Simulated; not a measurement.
Sensitivity of the gradients in Na3P with arsenic replacing P to the input

Cell: a supercell of Na3P (space group P6_3/mmc) built from a COD entry, with all atoms left at the host's positions.

```
Na As P
1.0
     7.47000    4.31281    0.00000
    -7.47000    4.31281    0.00000
     0.00000    0.00000    8.79700
Na As P
18 1 5
Direct
  0.00000 0.00000 0.25000
  0.33333 0.66667 0.25000
  0.66667 0.33333 0.25000
  0.00000 0.00000 0.75000
  0.33333 0.66667 0.75000
  0.66667 0.33333 0.75000
  0.33333 0.33333 0.58300
  0.66667 0.00000 0.58300
  0.00000 0.66667 0.58300
  0.33333 0.00000 0.08300
  0.66667 0.66667 0.08300
  0.00000 0.33333 0.08300
  0.33333 0.33333 0.91700
  0.66667 0.00000 0.91700
  0.00000 0.66667 0.91700
  0.33333 0.00000 0.41700
  0.66667 0.66667 0.41700
  0.00000 0.33333 0.41700
  0.33333 0.33333 0.25000
  0.66667 0.00000 0.25000
  0.00000 0.66667 0.25000
  0.33333 0.00000 0.75000
  0.66667 0.66667 0.75000
  0.00000 0.33333 0.75000
```

Sites (sets of like atoms) are named by element and the number of their first atom in this list.

Reference run. All values are calculated (DFT, PBE, plane waves and PAW, scalar-relativistic, 420 eV cutoff, Γ-centred 3×3×2 k-points, Fermi–Dirac smearing 0.01 eV), not measured.

**Question.** The input is changed as follows: `hamiltonian.xc`: pbe → lda. What happens to V_zz (10²¹ V/m²) and η?

**Answer.** 

| site | atom | V_zz reference | η reference | V_zz changed | η changed |
| --- | --- | --- | --- | --- | --- |
| Na1 | 1 | 2.07 | 0.01 | 1.94 | 0.01 |
| Na4 | 4 | 2.07 | 0.00 | 1.94 | 0.00 |
| Na7 | 7 | -0.66 | 0.00 | -0.61 | 0.00 |
| Na8 | 8 | -0.67 | 0.00 | -0.62 | 0.00 |
| Na10 | 10 | -0.66 | 0.03 | -0.62 | 0.03 |
| As | 19 | 1.43 | 0.00 | 1.30 | 0.00 |
| P20 | 20 | 0.60 | 0.00 | 0.55 | 0.00 |
| P22 | 22 | 0.57 | 0.01 | 0.52 | 0.01 |

The largest change of V_zz is on Na4, from 2.07 to 1.94. In per cent, |V_zz| changes by -7 to -6 on Na, -9 on As, -8 to -7 on P (all sites that start above 0.5). SCF iterations: 8 and 8.

On the reference run: The defect repeats with the cell of 24 atoms, so it feels its images: sites between two images don't show the values beside a lone defect, and zeros or small values of η there can come from the images' arrangement. Na and P carry a gradient in the pure host already, so the values there aren't the defect's effect alone. With a gap of 0.4 eV on this mesh, small gradients can still move by 0.1 × 10²¹ V/m² or more as the k-mesh gets denser. The neighbours have not yet relaxed around the defect (largest force 0.16 eV/Å), so a real crystal will differ.

Run times: of two timed runs behind this (inputs of 24 atoms), the shorter needed 85 s of wall time and the longer 93 s, on one thread of Intel Xeon at 2.5 GHz (Skylake/Cascade Lake). Launch command: `dft run input.yaml --threads 1 --pin off --max-ram 3072MiB --backend cpu --events-out ev --progress --plain --runs-dir out`. The machines were shared, so the times are rough. The program was a development build.
